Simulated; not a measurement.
**AlCu3: convergence and cost**

This session on AlCu3 sets out to make a cell with atoms moved and axes strained at random, then see how the plane-wave cutoff on the displaced cell moves the results.

Program: an electronic-structure code. Level of theory: DFT PBE, scalar-relativistic, plane waves, PAW. These are calculated values, not measurements.

1 further run of the same task is left out (set aside as unsound or not needed).

### Step 1. The structure to begin with

It takes space group Pmmn (No. 59, orthorhombic). The conventional cell has a = 4.173 Å, b = 5.107 Å, c = 4.512 Å, α = 90.00°, β = 90.00°, γ = 90.00°. Al (site symmetry mm2) is surrounded by 12 Cu at 2.55 to 2.60 Å. Cu (site symmetry mm2) has 4 Al at 2.55 Å and 8 Cu at 2.58 to 2.60 Å as nearest neighbours. Cu (site symmetry m) has 8 Cu at 2.54 to 2.60 Å and 4 Al at 2.57 to 2.60 Å as nearest neighbours.

Coordinates:

```xyz
8
Lattice="4.1725 0.0000 0.0000 0.0000 5.1070 0.0000 0.0000 0.0000 4.5117" Properties=species:S:1:pos:R:3 pbc="T T T"
Al    0.0000    0.0000    2.9827
Al    2.0863    2.5535    1.5290
Cu    0.0000    2.5535    2.9898
Cu    2.0863    0.0000    1.5219
Cu    0.0000    1.2816    0.7222
Cu    0.0000    3.8255    0.7222
Cu    2.0863    1.2720    3.7895
Cu    2.0863    3.8351    3.7895
```

The structure comes from the Materials Project (structure only); it is used as listed.

### Step 2. The base run, which the others are set against

input.yaml

```yaml
crystal:
  lattice:
    - [4.1725144, 0.0, 0.0]
    - [0.0, 5.10701746, 0.0]
    - [0.0, 0.0, 4.51171531]
  atoms:
    - { symbol: Al, position: [0.0, 0.0, 0.66111] }
    - { symbol: Al, position: [0.5, 0.5, 0.33889] }
    - { symbol: Cu, position: [0.0, 0.5, 0.66267495] }
    - { symbol: Cu, position: [0.5, 0.0, 0.33732505] }
    - { symbol: Cu, position: [0.0, 0.25094031, 0.16006468] }
    - { symbol: Cu, position: [0.0, 0.74905969, 0.16006468] }
    - { symbol: Cu, position: [0.5, 0.24905969, 0.83993532] }
    - { symbol: Cu, position: [0.5, 0.75094031, 0.83993532] }
basis:
  ecutwfc: 420
kpoints:
  mp_grid: { grid: [8, 8, 8] }
hamiltonian:
  xc: pbe
scf:
  occupations: { method: gaussian, width: 0.1 }
output:
  forces: true
  stress: true
  eigenvalues: true
  populations: true
```

It was run beforehand and gave: -5103.4402 eV/atom at zero smearing, pressure 5.79 GPa, largest force 0.060 eV/Å, no gap on the mesh, in 7 SCF cycles and 44 s.

### Step 3. A displaced cell, for forces

input.yaml

```yaml
crystal:
  lattice:
    - [4.1595368276, 0.0114482326, 0.0049749339]
    - [0.0140122521, 5.0050739078, -0.0062139954]
    - [0.0053793668, -0.0054896577, 4.4515150198]
  atoms:
    - { symbol: Al, position: [0.0022209976, 0.016320415, 0.6612004683] }
    - { symbol: Al, position: [0.5257963222, 0.4753200714, 0.3119798176] }
    - { symbol: Cu, position: [-0.0013283819, 0.470235661, 0.6693398272] }
    - { symbol: Cu, position: [0.5176127522, 0.020421634, 0.3505601326] }
    - { symbol: Cu, position: [-0.0217127782, 0.2471671522, 0.10150729] }
    - { symbol: Cu, position: [0.0059420989, 0.734095099, 0.1702458794] }
    - { symbol: Cu, position: [0.5451205571, 0.2899804309, 0.8274368497] }
    - { symbol: Cu, position: [0.534767879, 0.7066294911, 0.8529449051] }
basis:
  ecutwfc: 420
kpoints:
  mp_grid: { grid: [8, 6, 6] }
hamiltonian:
  xc: pbe
scf:
  occupations: { method: gaussian, width: 0.1 }
output:
  forces: true
  stress: true
  eigenvalues: true
```

Launch:

```console
dft run input.yaml --threads 2 --pin off --max-ram 5120MiB --backend cpu --events-out ev --progress --plain --runs-dir out
```

What it wrote, cut to the lines that bear on the results:

```text
Warning: RAYON_NUM_THREADS=2 ignored (pool sized by the plan → 2); use --threads N
[...]
Pseudopotentials: kind: paw
Pseudopotential: Al, paw, valence charge 3, recommended cutoff 420 eV (normal), Al.paw
Pseudopotential: Cu, paw, valence charge 19, recommended cutoff 420 eV (normal), Cu.paw
Functional definition: PBE
[...]
Crystal: 8 atoms, lattice volume = 92.674 Å³
Basis set: ecut = 420 eV, 1807 PW (Γ), exchange–correlation on 60×72×60 points (8 copies of the dense FFT grid, shifted against one another)
Bands: 72, of which v1, the nominal top of the filled ones, is band 60 counted from 1 (59 counted from 0)
Symmetry: 1 space group operations
Space group: P1 (ITA 1), of the structure as read, at distance tolerance 4.5e-5 Å
k-points: 148 of 288 (time reversal used)
[...]
SCF iter   1: F=—  HF=-40825.035226 eV  |F-HF|=—  |Δ(HF+E_count)|=         —  Δρ=3.05e-3  dr2=5.17e-3  ethr=1.77e-3  ⟨swp⟩=5.1  Hψ=38634  notcnv=0  defer=133
[...]
SCF iter   8: F=-40825.034954 eV  HF=-40825.034954 eV  |F-HF|=2.55e-8  |Δ(HF+E_count)|=   2.75e-8  Δρ=4.98e-6  dr2=2.63e-8  ethr=8.33e-11  ⟨swp⟩=8.4  Hψ=46942  notcnv=0
[...]
SCF converged after 8 iterations
Free energy (F): -40825.034954 eV
[...]
E sigma→0 (E₀):  -40825.029507 eV
Entropy (-TS):   -0.010893 eV (-1.362 meV/atom)
Fermi energy:    16.271800 eV
[...]
--- Forces (eV/Å), atoms counted from 1 ---
  atom   1  Al     0.94715116    -2.35281246    -0.99101287
  atom   2  Al    -1.22030959     1.57387137     1.50908199
  atom   3  Cu     2.29114079     2.73446796    -2.28958007
  atom   4  Cu    -0.70819885    -1.69392187    -0.37598621
  atom   5  Cu     2.60100821    -0.96007225     3.41760662
  atom   6  Cu     0.79526911     0.70762785     0.21500427
  atom   7  Cu    -3.58505831    -4.50710425    -0.81197504
  atom   8  Cu    -1.12098710     4.49792011    -0.67315058
[...]
--- Stress (GPa, compression-positive) ---
       19.344186      -0.178310       0.015936
       -0.178310      30.513508      -0.632284
        0.015936      -0.632284      23.568323
  P = ⅓ Tr σ = 24.4753 GPa (244.753 kbar)
--- Band table (eV; the first three rows and the last of 148) ---
[...]
```

Run time: 71 s. Hardware: 2 threads of AMD EPYC (Zen 3), shared host; peak memory 0.9 GiB.

The change: all atoms moved at random (spread 0.1 Å), cell strained at random (1 %), on a 8×6×6 mesh.

This run gives -5103.1287 eV/atom at zero smearing, pressure 24.48 GPa, largest force 5.816 eV/Å and no gap on the mesh.

### Step 4. Plane-wave cutoff on the displaced cell: 200 eV

input.yaml: that of step 3 with these lines changed.

```diff
@@ -15,3 +15,3 @@
 basis:
-  ecutwfc: 420
+  ecutwfc: 200
 kpoints:
```

Launch:

```console
dft run input.yaml --threads 2 --pin off --max-ram 5120MiB --backend cpu --events-out ev --progress --plain --runs-dir out
```

What it wrote, cut to the lines that bear on the results:

```text
Warning: basis.ecutwfc = 200 eV is below the records' recommended 420 eV, and the density's cutoff is lower with it unless basis.ecutrho_ratio is high enough to keep the records' density cutoff: compare with a run at a higher cutoff
Warning: RAYON_NUM_THREADS=2 ignored (pool sized by the plan → 2); use --threads N
[...]
[... 4 set-up lines as earlier in the session ...]
[...]
Crystal: 8 atoms, lattice volume = 92.674 Å³
Basis set: ecut = 200 eV, 593 PW (Γ), exchange–correlation on 40×48×48 points (8 copies of the dense FFT grid, shifted against one another)
Bands: 72, of which v1, the nominal top of the filled ones, is band 60 counted from 1 (59 counted from 0)
[... 2 set-up lines as earlier in the session ...]
k-points: 148 of 288 (time reversal used)
[...]
SCF iter  10: F=-40731.847908 eV  HF=-40731.847908 eV  |F-HF|=3.45e-8  |Δ(HF+E_count)|=   4.17e-8  Δρ=6.94e-6  dr2=3.54e-8  ethr=8.33e-11  ⟨swp⟩=8.1  Hψ=39272  notcnv=0
[...]
SCF converged after 10 iterations
Free energy (F): -40731.847908 eV
[...]
E sigma→0 (E₀):  -40731.842801 eV
Entropy (-TS):   -0.010213 eV (-1.277 meV/atom)
Fermi energy:    15.713505 eV
[...]
--- Forces (eV/Å), atoms counted from 1 ---
  atom   1  Al     0.97977988    -2.70115438    -1.25457831
  atom   2  Al    -1.35580177     1.81880290     1.75797892
  atom   3  Cu     3.33289398     3.98977084    -2.95404558
  atom   4  Cu    -0.67699599    -2.15302829    -0.67287278
  atom   5  Cu     3.44945072    -1.50369072     4.82031190
  atom   6  Cu     0.89378048     0.83012719     0.22442743
  atom   7  Cu    -5.13189040    -5.72215711    -1.14150004
  atom   8  Cu    -1.49113028     5.44142429    -0.77974534
[...]
--- Stress (GPa, compression-positive) ---
       22.278714      -0.519334       1.340417
       -0.519334      38.468160      -1.947529
        1.340417      -1.947529      26.048878
  P = ⅓ Tr σ = 28.9319 GPa (289.319 kbar)
--- Band table (eV; the first three rows and the last of 148) ---
[...]
```

Wall time 35 s (2 threads of AMD EPYC (Zen 3), shared host); peak memory 0.56 GiB.

This run gives -5091.4804 eV/atom at zero smearing, pressure 28.93 GPa, largest force 7.771 eV/Å and no gap on the mesh. The log warns that the cutoff lies under the recommended one.

### Step 5. Plane-wave cutoff on the displaced cell: 250 eV

input.yaml: that of step 4 with these lines changed.

```diff
@@ -15,3 +15,3 @@
 basis:
-  ecutwfc: 200
+  ecutwfc: 250
 kpoints:
```

Launch:

```console
dft run input.yaml --threads 2 --pin off --max-ram 5120MiB --backend cpu --events-out ev --progress --plain --runs-dir out
```

What it wrote, cut to the lines that bear on the results:

```text
Warning: basis.ecutwfc = 250 eV is below the records' recommended 420 eV, and the density's cutoff is lower with it unless basis.ecutrho_ratio is high enough to keep the records' density cutoff: compare with a run at a higher cutoff
Warning: RAYON_NUM_THREADS=2 ignored (pool sized by the plan → 2); use --threads N
[...]
[... 4 set-up lines as earlier in the session ...]
[...]
Crystal: 8 atoms, lattice volume = 92.674 Å³
Basis set: ecut = 250 eV, 829 PW (Γ), exchange–correlation on 48×54×48 points (8 copies of the dense FFT grid, shifted against one another)
Bands: 72, of which v1, the nominal top of the filled ones, is band 60 counted from 1 (59 counted from 0)
[... 2 set-up lines as earlier in the session ...]
k-points: 148 of 288 (time reversal used)
[...]
SCF iter  10: F=-40809.667224 eV  HF=-40809.667224 eV  |F-HF|=1.57e-8  |Δ(HF+E_count)|=   3.88e-8  Δρ=5.07e-6  dr2=1.41e-8  ethr=8.33e-11  ⟨swp⟩=3.0  Hψ=29092  notcnv=0
[...]
SCF converged after 10 iterations
Free energy (F): -40809.667224 eV
[...]
E sigma→0 (E₀):  -40809.662096 eV
Entropy (-TS):   -0.010257 eV (-1.282 meV/atom)
Fermi energy:    16.048077 eV
[...]
--- Forces (eV/Å), atoms counted from 1 ---
  atom   1  Al     0.84189036    -2.13213166    -0.93537407
  atom   2  Al    -1.04392959     1.40849858     1.34258274
  atom   3  Cu     1.93116751     2.43011700    -1.97931603
  atom   4  Cu    -0.44363812    -1.31670353    -0.18929710
  atom   5  Cu     2.21613394    -0.78555898     3.03428907
  atom   6  Cu     0.51195235     0.45046943     0.08849640
  atom   7  Cu    -3.22249216    -4.31710091    -0.86601131
  atom   8  Cu    -0.79111008     4.26253885    -0.49538940
[...]
--- Stress (GPa, compression-positive) ---
       20.744158      -0.368241      -0.111318
       -0.368241      32.408940      -0.564196
       -0.111318      -0.564196      26.530733
  P = ⅓ Tr σ = 26.5613 GPa (265.613 kbar)
--- Band table (eV; the first three rows and the last of 148) ---
[...]
```

Run time: 41 s. Hardware: 2 threads of AMD EPYC (Zen 3), shared host; peak memory 0.63 GiB.

This run gives -5101.2078 eV/atom at zero smearing, pressure 26.56 GPa, largest force 5.456 eV/Å and no gap on the mesh. The log warns that the cutoff lies under the recommended one.

### Step 6. Plane-wave cutoff on the displaced cell set to 300 eV

input.yaml: that of step 5 with these lines changed.

```diff
@@ -15,3 +15,3 @@
 basis:
-  ecutwfc: 250
+  ecutwfc: 300
 kpoints:
```

Launch:

```console
dft run input.yaml --threads 2 --pin off --max-ram 5120MiB --backend cpu --events-out ev --progress --plain --runs-dir out
```

What it wrote, cut to the lines that bear on the results:

```text
Warning: basis.ecutwfc = 300 eV is below the records' recommended 420 eV, and the density's cutoff is lower with it unless basis.ecutrho_ratio is high enough to keep the records' density cutoff: compare with a run at a higher cutoff
Warning: RAYON_NUM_THREADS=2 ignored (pool sized by the plan → 2); use --threads N
[...]
[... 4 set-up lines as earlier in the session ...]
[...]
Crystal: 8 atoms, lattice volume = 92.674 Å³
Basis set: ecut = 300 eV, 1093 PW (Γ), exchange–correlation on 48×60×54 points (8 copies of the dense FFT grid, shifted against one another)
Bands: 72, of which v1, the nominal top of the filled ones, is band 60 counted from 1 (59 counted from 0)
[... 2 set-up lines as earlier in the session ...]
k-points: 148 of 288 (time reversal used)
[...]
SCF iter   9: F=-40823.284552 eV  HF=-40823.284552 eV  |F-HF|=4.70e-8  |Δ(HF+E_count)|=   2.16e-8  Δρ=7.77e-6  dr2=3.74e-8  ethr=8.33e-11  ⟨swp⟩=7.7  Hψ=39433  notcnv=0
[...]
SCF converged after 9 iterations
Free energy (F): -40823.284552 eV
[...]
E sigma→0 (E₀):  -40823.279223 eV
Entropy (-TS):   -0.010657 eV (-1.332 meV/atom)
Fermi energy:    16.221419 eV
[...]
--- Forces (eV/Å), atoms counted from 1 ---
  atom   1  Al     0.96663067    -2.33521051    -0.96498506
  atom   2  Al    -1.23828356     1.56572603     1.50061176
  atom   3  Cu     2.21051058     2.67644839    -2.24439270
  atom   4  Cu    -0.75923481    -1.72643874    -0.38305021
  atom   5  Cu     2.56394016    -0.92163696     3.33142882
  atom   6  Cu     0.80885737     0.72626964     0.21580746
  atom   7  Cu    -3.45397802    -4.44086440    -0.75873188
  atom   8  Cu    -1.09841833     4.45576677    -0.69667330
[...]
--- Stress (GPa, compression-positive) ---
       20.712726      -0.133145      -0.046218
       -0.133145      31.449793      -0.465528
       -0.046218      -0.465527      24.684189
  P = ⅓ Tr σ = 25.6156 GPa (256.156 kbar)
--- Band table (eV; the first three rows and the last of 148) ---
[...]
```

It took 48 s on 2 threads of AMD EPYC (Zen 3), shared host; peak memory 0.7 GiB.

Result: -5102.9099 eV/atom at zero smearing, pressure 25.62 GPa, largest force 5.677 eV/Å and no gap on the mesh. The log warns that the cutoff lies under the recommended one.

### Step 7. Plane-wave cutoff on the displaced cell: 350 eV

input.yaml: that of step 6 with these lines changed.

```diff
@@ -15,3 +15,3 @@
 basis:
-  ecutwfc: 300
+  ecutwfc: 350
 kpoints:
```

Launch:

```console
dft run input.yaml --threads 2 --pin off --max-ram 5120MiB --backend cpu --events-out ev --progress --plain --runs-dir out
```

What it wrote, cut to the lines that bear on the results:

```text
Warning: basis.ecutwfc = 350 eV is below the records' recommended 420 eV, and the density's cutoff is lower with it unless basis.ecutrho_ratio is high enough to keep the records' density cutoff: compare with a run at a higher cutoff
Warning: RAYON_NUM_THREADS=2 ignored (pool sized by the plan → 2); use --threads N
[...]
[... 4 set-up lines as earlier in the session ...]
[...]
Crystal: 8 atoms, lattice volume = 92.674 Å³
Basis set: ecut = 350 eV, 1381 PW (Γ), exchange–correlation on 54×64×60 points (8 copies of the dense FFT grid, shifted against one another)
Bands: 72, of which v1, the nominal top of the filled ones, is band 60 counted from 1 (59 counted from 0)
[... 2 set-up lines as earlier in the session ...]
k-points: 148 of 288 (time reversal used)
[...]
SCF iter   8: F=-40824.931304 eV  HF=-40824.931304 eV  |F-HF|=1.92e-8  |Δ(HF+E_count)|=   5.87e-8  Δρ=4.27e-6  dr2=2.43e-8  ethr=8.33e-11  ⟨swp⟩=7.2  Hψ=46734  notcnv=0
[...]
SCF converged after 8 iterations
Free energy (F): -40824.931304 eV
[...]
E sigma→0 (E₀):  -40824.925880 eV
Entropy (-TS):   -0.010849 eV (-1.356 meV/atom)
Fermi energy:    16.265695 eV
[...]
--- Forces (eV/Å), atoms counted from 1 ---
  atom   1  Al     0.95093902    -2.35530371    -0.99093565
  atom   2  Al    -1.22577076     1.57434146     1.51092922
  atom   3  Cu     2.29286440     2.72973085    -2.29052631
  atom   4  Cu    -0.71583001    -1.70093684    -0.38107476
  atom   5  Cu     2.60677944    -0.96199492     3.41295874
  atom   6  Cu     0.80309814     0.71414939     0.22006494
  atom   7  Cu    -3.58041176    -4.49899342    -0.80391409
  atom   8  Cu    -1.13165657     4.49896455    -0.67750217
[...]
--- Stress (GPa, compression-positive) ---
       19.422960      -0.189288       0.020556
       -0.189287      30.573477      -0.610522
        0.020556      -0.610521      23.662405
  P = ⅓ Tr σ = 24.5529 GPa (245.529 kbar)
--- Band table (eV; the first three rows and the last of 148) ---
[...]
```

It took 57 s on 2 threads of AMD EPYC (Zen 3), shared host; peak memory 0.77 GiB.

Read-out: -5103.1157 eV/atom at zero smearing, pressure 24.55 GPa, largest force 5.806 eV/Å and no gap on the mesh. The log warns that the cutoff lies under the recommended one.

### Step 8. Plane-wave cutoff on the displaced cell: 600 eV

input.yaml: that of step 7 with these lines changed.

```diff
@@ -15,3 +15,3 @@
 basis:
-  ecutwfc: 350
+  ecutwfc: 600
 kpoints:
```

Launch:

```console
dft run input.yaml --threads 2 --pin off --max-ram 5120MiB --backend cpu --events-out ev --progress --plain --runs-dir out
```

What it wrote, cut to the lines that bear on the results:

```text
Warning: RAYON_NUM_THREADS=2 ignored (pool sized by the plan → 2); use --threads N
[...]
[... 4 set-up lines as earlier in the session ...]
[...]
Crystal: 8 atoms, lattice volume = 92.674 Å³
Basis set: ecut = 600 eV, 3093 PW (Γ), exchange–correlation on 72×80×72 points (8 copies of the dense FFT grid, shifted against one another)
Bands: 72, of which v1, the nominal top of the filled ones, is band 60 counted from 1 (59 counted from 0)
[... 2 set-up lines as earlier in the session ...]
k-points: 148 of 288 (time reversal used)
[...]
SCF converged after 8 iterations
Free energy (F): -40825.055452 eV
[...]
E sigma→0 (E₀):  -40825.050006 eV
Entropy (-TS):   -0.010892 eV (-1.362 meV/atom)
Fermi energy:    16.268975 eV
[...]
--- Forces (eV/Å), atoms counted from 1 ---
  atom   1  Al     0.94691066    -2.35299096    -0.99125487
  atom   2  Al    -1.21998471     1.57395034     1.50915370
  atom   3  Cu     2.29203541     2.73672492    -2.28988864
  atom   4  Cu    -0.70667934    -1.69356140    -0.37591529
  atom   5  Cu     2.60088444    -0.96018798     3.41985101
  atom   6  Cu     0.79395561     0.70660901     0.21392867
  atom   7  Cu    -3.58767844    -4.50835118    -0.81335777
  atom   8  Cu    -1.11940948     4.49777791    -0.67252587
[...]
--- Stress (GPa, compression-positive) ---
       19.328716      -0.174288       0.017391
       -0.174287      30.498260      -0.635882
        0.017391      -0.635882      23.558143
  P = ⅓ Tr σ = 24.4617 GPa (244.617 kbar)
--- Band table (eV; the first three rows and the last of 148) ---
[...]
```

Wall time 1.8 min (2 threads of AMD EPYC (Zen 3), shared host); peak memory 1.3 GiB.

This run gives -5103.1313 eV/atom at zero smearing, pressure 24.46 GPa, largest force 5.819 eV/Å and no gap on the mesh.

### Step 9. Summary: the plane-wave cutoff on the displaced cell

ΔE: energy per atom at zero smearing, less that of the run at 600 eV. Pressure is positive in compression and holds a correction for the finite cutoff (Pulay stress).

```
cutoff (eV)  ΔE (meV/atom)  pressure (GPa)  largest change of a force component (eV/Å)  plane waves at Γ  SCF cycles  CPU time
        200          11651           28.93                                       1.544               593          10      68 s
        250           1923           26.56                                       0.386               829          10      80 s
        300            221           25.62                                       0.134              1093           9      94 s
        350           15.5           24.55                                       0.012              1381           8   1.9 min
        420           2.56           24.48                                       0.003              1807           8   2.3 min
        600           0.00           24.46                                       0.000              3093           8   3.5 min
```

CPU times come from a shared host, so they are rough.

### Step 10. What came out

| quantity | value |
| --- | --- |
| displaced cell | pressure 24.5 GPa, no gap on the mesh |
| plane-wave cutoff on the displaced cell: within 10 and 1 meV/atom of 600 eV from | 420 eV; none of the others |

The energy still moves by 2.56 meV/atom between the last two values of the plane-wave cutoff on the displaced cell, so 1 meV/atom is not shown to be reached. Much of this error cancels in differences between similar cells. The pressure is off by up to 4.5 GPa. Forces stay within 0.01 eV/Å of the reference from 420 eV on. In some runs cutoff or mesh lie under the advised values, so their numbers carry a basis error.
